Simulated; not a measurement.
**Calculated ⁹³Nb NMR of the central transition for KNbF₆**

Cell: a Materials Project structure (computed, not necessarily an observed phase), atoms as given.

```
K Nb F
1.0
     5.26510    0.00000    0.00000
     0.00000    5.26510    0.00000
     0.00000    0.00000    9.62035
K Nb F
2 2 12
Direct
  0.50000 0.50000 0.25000
  0.50000 0.50000 0.75000
  0.00000 0.00000 0.50000
  0.00000 0.00000 0.00000
  0.18397 0.81603 0.35929
  0.81603 0.18397 0.35929
  0.81603 0.81603 0.14071
  0.18397 0.18397 0.14071
  0.26052 0.73948 0.00000
  0.73948 0.73948 0.50000
  0.26052 0.26052 0.50000
  0.73948 0.26052 0.00000
  0.18397 0.18397 0.85929
  0.18397 0.81603 0.64071
  0.81603 0.18397 0.64071
  0.81603 0.81603 0.85929
```

Atoms are numbered from 1 in the order listed; like atoms form one site, named after its first atom.

Computed with an electronic-structure code: DFT, PBE, plane waves and PAW (field gradients read without the response of the frozen cores, which leaves them typically 4 to 6 % off), scalar-relativistic, 420 eV cutoff, Γ-centred 4×4×2 k-points, Fermi–Dirac smearing 0.02 eV.

⁹³Nb has I = 9/2 and Q = -320.0 mb (Pyykkö 2018); at 7.05 T its Larmor frequency is ν₀ = 73.7 MHz (from the bare nuclear moment; shielding lowers the observed one by a per cent or two). Only the quadrupole interaction is simulated: positions count from each site's isotropic chemical shift, and J coupling is left out, as are shift anisotropy and dipolar coupling, which fast spinning averages.

Simulated pattern of one Nb site (fast magic-angle spinning, Gaussian broadening 0.4 kHz):

(offset (kHz), height): (-7.909, 0), (-7.548, 4), (-7.188, 10), (-6.828, 17), (-6.467, 22), (-6.107, 24), (-5.747, 25), (-5.386, 28), (-5.026, 30), (-4.666, 35), (-4.305, 55), (-3.945, 100), (-3.585, 98), (-3.224, 97), (-2.864, 78), (-2.504, 61), (-2.143, 52), (-1.783, 46), (-1.423, 42), (-1.062, 38), (-0.702, 35), (-0.341, 31), (0.019, 13), (0.379, 1)

Q: Which |C_Q| and η does the pattern imply?

A: The pattern spans 7.51 kHz before broadening and its centre of gravity is at -3.31 kHz, which fixes P_Q; the places of the horns and steps fix η. That gives P_Q = 13.3 MHz, |C_Q| = 12.0 MHz and η = 0.81. The sign of C_Q can't be read from the pattern.

The largest force is 0.5 eV/Å, so the atoms aren't at the calculated equilibrium and relaxing them would move these values. Without spin–orbit coupling (the program notes it for Nb) the gradients can shift by some per cent, and by up to a factor of two, as the program warns.

The run took 23 s of wall time (23 s of CPU time) and 0.57 GiB at its peak, on 1 thread of Arm Neoverse V1 (aarch64; 8 cores open to the job, memory cap 2.5 GiB, no GPU), a shared host with a load of 0.6 a core.
